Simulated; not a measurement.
# KH2SNO3, one structure, two calculations

Cell: a computed structure from the Materials Project (it need not be an observed phase).

Space group Pbcm (No. 57); a = 6.0309, b = 8.4847, c = 8.3408 Å.

| site | Wyckoff | site symmetry | x | y | z |
| --- | --- | --- | --- | --- | --- |
| K | 4c | 2.. | 0.6649 | 0.7500 | 0.0000 |
| H | 8e | 1 | 0.2412 | 0.6220 | 0.1499 |
| S | 4d | ..m | 0.1779 | 0.8615 | 0.2500 |
| N | 4d | ..m | 0.2937 | 0.6821 | 0.2500 |
| O21 | 4d | ..m | 0.9342 | 0.8454 | 0.2500 |
| O25 | 8e | 1 | 0.2621 | 0.9340 | 0.3978 |

One atom of each set is listed.

First run. The numbers come from a DFT calculation (PBE, plane waves and PAW, scalar-relativistic, 420 eV cutoff, Γ-centred 4×3×3 k-points, Fermi–Dirac smearing 0.02 eV).

| site | V_zz (10²¹ V/m²) | η |
| --- | --- | --- |
| K | -0.43 | 0.06 |
| H | 3.23 | 0.13 |
| S | 2.52 | 0.11 |
| N | -8.40 | 0.35 |
| O21 | 12.90 | 0.07 |
| O25 | 12.81 | 0.17 |

Second run. The same atoms and settings, except that the functional is r2SCAN and the cutoff is 500 eV.

**Question.** Given the first result, estimate the second.

**Answer.** 

| site | V_zz | η | change of V_zz |
| --- | --- | --- | --- |
| K | -0.47 | 0.23 | -0.04 |
| H | 3.17 | 0.14 | -0.06 |
| S | 2.69 | 0.13 | +0.17 |
| N | -8.63 | 0.36 | -0.23 |
| O21 | 13.38 | 0.08 | +0.48 |
| O25 | 13.23 | 0.17 | +0.42 |

The largest change of V_zz is on O21, from 12.90 to 13.38. In per cent, |V_zz| changes by -2 on H, +7 on S, +3 on N, +3 to +4 on O (all sites that start above 0.5). Where |V_zz| stays above 0.1, η moves most on K, from 0.06 to 0.23.

For the first run: The largest force is 0.4 eV/Å, so the atoms aren't at the calculated equilibrium and relaxing them would move these values.
For the second run: The largest force is 0.5 eV/Å, so the atoms aren't at the calculated equilibrium and relaxing them would move these values.

Of two timed runs behind this (inputs of 32 atoms), the shorter took 38 s of wall time and the longer 60 s, on one thread of Intel Xeon 6975P-C (Granite Rapids). Launch command: `dft run input.yaml --threads 1 --pin off --max-ram 2560MiB --backend cpu --events-out ev --progress --plain --runs-dir out`. The hosts were shared, and the program was a development build.
